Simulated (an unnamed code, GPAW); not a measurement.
SiO$_{2}$: GLLB-SC, run from Python

These are simulated results from GPAW 26.7.0, not measurements. The cell began as a measured structure and was relaxed with r2SCAN in plane waves (unnamed code). All runs are without spin polarisation.

Space group P3_221 (No. 154), trigonal; conventional cell a = 4.920 Å, c = 5.415 Å, 12.61 Å³ an atom. Si is surrounded by 4 O at 1.61–1.62 Å; O is surrounded by 2 Si at 1.61–1.62 Å.

GLLB-SC is a model potential. Its fundamental gap is the Kohn-Sham gap plus a derivative discontinuity, which the script evaluates at the band edges among the listed k points. Its total energy isn't variational and serves nothing here.

Input script:

```python
import json
from ase import Atoms
from gpaw import GPAW, PW, FermiDirac

atoms = Atoms(['Si', 'Si', 'Si', 'O', 'O', 'O', 'O', 'O', 'O'],
              cell=[[4.91969665, 0.0, 0.0], [-2.45984832, 4.26058228, 0.0], [0.0, 0.0, 5.41535737]],
              scaled_positions=[[0.468896352, 0.0, 0.666666667], [0.0, 0.468896352, 0.333333333], [0.531103648, 0.531103648, 0.0], [0.413129362, 0.269153522, 0.784452033], [0.730846478, 0.14397584, 0.451118699], [0.85602416, 0.586870638, 0.117785366], [0.269153522, 0.413129362, 0.215547967], [0.14397584, 0.730846478, 0.548881301], [0.586870638, 0.85602416, 0.882214634]],
              pbc=True)
calc = GPAW(mode=PW(400), xc='GLLBSC', kpts={'size': (6, 6, 4), 'gamma': True},
            occupations=FermiDirac(0.02), maxiter=100, legacy_gpaw=True, txt='gpaw.txt')
atoms.calc = calc
res = {'energy': atoms.get_potential_energy(force_consistent=True)}
res['electrons'] = calc.get_number_of_electrons()
res['k'] = calc.get_ibz_k_points().tolist()
res['levels'] = [calc.get_eigenvalues(kpt=i).tolist() for i in range(len(res['k']))]
points = [[0.0, 0.0, 0.0], [0.5, 0.0, 0.0], [0.333333, 0.333333, 0.0], [0.0, 0.0, 0.5], [0.5, 0.0, 0.5], [0.333333, 0.333333, 0.5], [0.0, 0.0, 0.05]]
bands = calc.fixed_density(kpts=points, symmetry='off', nbands=round(res['electrons']) // 2 + 6, convergence={'bands': -2}, txt='bands.txt')
res['points'] = [bands.get_eigenvalues(kpt=i).tolist() for i in range(len(points))]
homo, lumo = bands.get_homo_lumo()
potential = calc.hamiltonian.xc.response.calculate_discontinuity_potential(homo, lumo)
res['discontinuity'] = bands.hamiltonian.xc.response.calculate_discontinuity(potential)
json.dump(res, open('results.json', 'w'))
print('free energy (eV):', round(res['energy'], 5))
```

Command: `python run.py`.

The log gpaw.txt, trimmed of paths, versions and times, then the last line on the terminal. An iter line gives the energy in eV and the logarithms of the changes of orbitals (plane waves alone) and density (c: converged):

```
___ ___ ___ _ _ _
 |   |   |_  | | | |

 | | | | | . | | | |

 |__ |  _|___|_____|  26.7.0
 |___|_|

Input parameters:
  kpts: {gamma: True,
         size: (6, 6, 4)}
  maxiter: 100
  mode: {ecut: 400.0,
         name: pw}
  occupations: {fixmagmom: False,
                name: fermi-dirac,
                width: 0.02}
  xc: GLLBSC

System changes: positions, numbers, cell, pbc, initial_charges, initial_magmoms

Initialize ...

species:
  Si:
    name:    Silicon
    Z:       14.0
    valence: 4
    core:    10
    charge:  0.0  # [|e|]
    compensation charges:
      type: gauss
      rc: 0.33  # [Å]
      lmax: 2
    cutoffs:
      filter: 1.86  # [Å]
      core: 2.06  # [Å]
    projectors
    | kind |    occ | energy [eV] | rcut [Å] |

    |------|--------|-------------|----------|

    |   3s |  2.000 |     -12.033 |    1.058 |

    |   3p |  2.000 |      -5.571 |    1.058 |

    |    s |        |      15.179 |    1.058 |

    |    p |        |      21.640 |    1.058 |

    |    d |        |       0.000 |    1.058 |

    Using partial waves for Si as LCAO basis

  O:
    name:    Oxygen
    Z:       8.0
    valence: 6
    core:    2
    charge:  0.0  # [|e|]
    compensation charges:
      type: gauss
      rc: 0.21  # [Å]
      lmax: 2
    cutoffs:
      filter: 1.17  # [Å]
      core: 0.83  # [Å]
    projectors
    | kind |    occ | energy [eV] | rcut [Å] |

    |------|--------|-------------|----------|

    |   2s |  2.000 |     -28.986 |    0.688 |

    |   2p |  4.000 |     -13.358 |    0.598 |

    |    s |        |      -1.774 |    0.688 |

    |    p |        |      13.853 |    0.598 |

    |    d |        |       0.000 |    0.619 |

    Using partial waves for O as LCAO basis

Reference energy: -35815.560225  # eV

Spin-paired calculation

Convergence criteria:
 Maximum [total energy] change in last 3 cyles: 0.0005 eV / valence electron
 Maximum integral of absolute [dens]ity change: 0.0001 electrons / valence electron
 Maximum integral of absolute [eigenst]ate change: 4e-08 eV^2 / valence electron
 Maximum number of scf [iter]ations: 100
 (Square brackets indicate name in SCF output, whereas a 'c' in
 the SCF output indicates the quantity has converged.)

Symmetries present (total): 2

  ( 1  0  0)  ( 0  1  0)
  ( 0  1  0)  ( 1  0  0)
  ( 0  0  1)  ( 0  0 -1)

144 k-points: 6 x 6 x 4 Monkhorst-Pack grid + [1/12,1/12,1/8]
47 k-points in the irreducible part of the Brillouin zone
       k-points in crystal coordinates                weights
   0:     0.00000000    0.00000000    0.00000000          1/144
   1:     0.00000000    0.00000000    0.25000000          2/144
   2:     0.00000000    0.00000000    0.50000000          1/144
   3:     0.16666667   -0.16666667   -0.25000000          2/144
   4:     0.16666667   -0.16666667    0.00000000          2/144
   5:     0.16666667   -0.16666667    0.25000000          2/144
   6:     0.16666667   -0.16666667    0.50000000          2/144
   7:     0.16666667    0.00000000   -0.25000000          4/144
   8:     0.16666667    0.00000000    0.00000000          4/144
   9:     0.16666667    0.00000000    0.25000000          4/144
          ...
  46:     0.50000000    0.50000000    0.50000000          1/144

Wave functions: Plane wave expansion
  Cutoff energy: 400.000 eV
  Number of coefficients (min, max): 2009, 2082
  Pulay-stress correction: 0.000000 eV/Ang^3 (de/decut=0.000000)
  Using FFTW library
  ScaLapack parameters: grid=1x1, blocksize=None
  Wavefunction extrapolation:
    Improved wavefunction reuse through dual PAW basis

Occupation numbers: Fermi-Dirac:
  width: 0.0200  # eV

Eigensolver
   Davidson(niter=2)

Densities:
  Coarse grid: 24*24*25 grid
  Fine grid: 48*48*50 grid
  Total Charge: 0.000000

Density mixing:
  Method: separate
  Backend: msr1
  Linear mixing parameter: 0.05
  old densities: 10
  Width of damping distribution: 1.1
  Damping of long wavelength oscillations: 20

Hamiltonian:
  XC and Coulomb potentials evaluated on a 48*48*50 grid
  Using the GLLBSC Exchange-Correlation functional
  External potential:
    NoExternalPotential

XC parameters: GLLBSC functional being used consists of
  -----------------------------------------------------------------------
  | Weight | Module     | Description                                   |

  -----------------------------------------------------------------------
  |  1.000 | SCREENING  | GGA_X_PBE_SOL with 2 nearest neighbor stencil |

  |  1.000 | RESPONSE   | eps=0.0500 eV                                 |

  |  1.000 | XC         | GGA_C_PBE_SOL with 2 nearest neighbor stencil |

  -----------------------------------------------------------------------

Total number of cores used: 1

Number of atoms: 9
Number of atomic orbitals: 36
Number of bands in calculation: 33
Number of valence electrons: 48
Bands to converge: occupied

... initialized

Initializing position-dependent things.

Density initialized from atomic densities
Creating initial wave functions:
  33 bands from LCAO basis set
Positions:
   0 Si     2.306828    0.000000    3.610238    ( 0.0000,  0.0000,  0.0000)
   1 Si    -1.153414    1.997771    1.805119    ( 0.0000,  0.0000,  0.0000)
   2 Si     1.306434    2.262811    0.000000    ( 0.0000,  0.0000,  0.0000)
   3 O      1.370394    1.146751    4.248088    ( 0.0000,  0.0000,  0.0000)
   4 O      3.241384    0.613421    2.442969    ( 0.0000,  0.0000,  0.0000)
   5 O      2.767766    2.500411    0.637850    ( 0.0000,  0.0000,  0.0000)
   6 O      0.307918    1.760172    1.167269    ( 0.0000,  0.0000,  0.0000)
   7 O     -1.089454    3.113832    2.972388    ( 0.0000,  0.0000,  0.0000)
   8 O      0.781536    3.647161    4.777508    ( 0.0000,  0.0000,  0.0000)

Unit cell:
           periodic     x           y           z      points  spacing
  1. axis:    yes    4.919697    0.000000    0.000000    24     0.1775
  2. axis:    yes   -2.459848    4.260582    0.000000    24     0.1775
  3. axis:    yes    0.000000    0.000000    5.415357    25     0.2166

  Lengths:   4.919697   4.919697   5.415357
  Angles:   90.000000  90.000000 120.000000

Effective grid spacing dv^(1/3) = 0.1990

iter:   1   -78.920405
iter:   2   -78.816099   -1.88  -0.69
iter:   3   -61.838060   -0.20  -0.72
iter:   4   -62.445435   -1.10  -0.94
iter:   5   -63.740077   -1.16  -1.34
iter:   6   -61.678438   -2.10  -1.38
iter:   7   -61.403428   -2.84  -2.03
iter:   8   -61.327554   -3.48  -2.57
iter:   9   -61.346376   -5.18  -2.87
iter:  10   -61.396351   -4.97  -2.95
iter:  11   -61.392477   -6.44  -4.11c
iter:  12   -61.390088c  -7.39  -4.62c
iter:  13   -61.391136c  -7.88c -4.54c

Converged after 13 iterations.

Energy contributions relative to reference atoms: (reference = -35815.560225)

Kinetic:        +55.042946
Potential:      -32.619723
External:        +0.000000
XC:             -82.973307
Entropy (-ST):   -0.000000
Local:           -0.841052
SIC:             +0.000000
--------------------------
Free energy:    -61.391136
Extrapolated:   -61.391136

GLLBSC response reference energy: -1.64476 eV (from HOMO)

Showing only first 2 kpts
 Kpt  Band  Eigenvalues  Occupancy
  0    22     -1.85469    2.00000
  0    23     -1.85311    2.00000
  0    24      5.34376    0.00000
  0    25      9.09720    0.00000

  1    22     -1.80546    2.00000
  1    23     -1.69200    2.00000
  1    24      5.92690    0.00000
  1    25      8.66270    0.00000

Fermi level: 0.59012

Gap: 6.989 eV
Transition (v -> c):
  (s=0, k=30, n=23, [0.33, 0.33, 0.00]) -> (s=0, k=0, n=24, [0.00, 0.00, 0.00])
Direct/indirect transitions are different
Direct gap: 7.197 eV
Transition at: (s=0, k=0, n=23, [0.00, 0.00, 0.00])

free energy (eV): -61.39114
```

The gap in the log is over the mesh alone; results.json adds the listed points. GLLB-SC gives a gap of 9.73 eV (6.989 eV Kohn-Sham over the listed points plus 2.738 eV discontinuity). On the same cell, plane-wave PBE (unnamed code, 6×6×6 k points and the special points) gives a gap of 5.95 eV and r2SCAN a gap of 6.60 eV; on shared hosts these took about 13 and 31 core-seconds on the 9-atom cell. Semilocal gaps usually lie below measured ones.
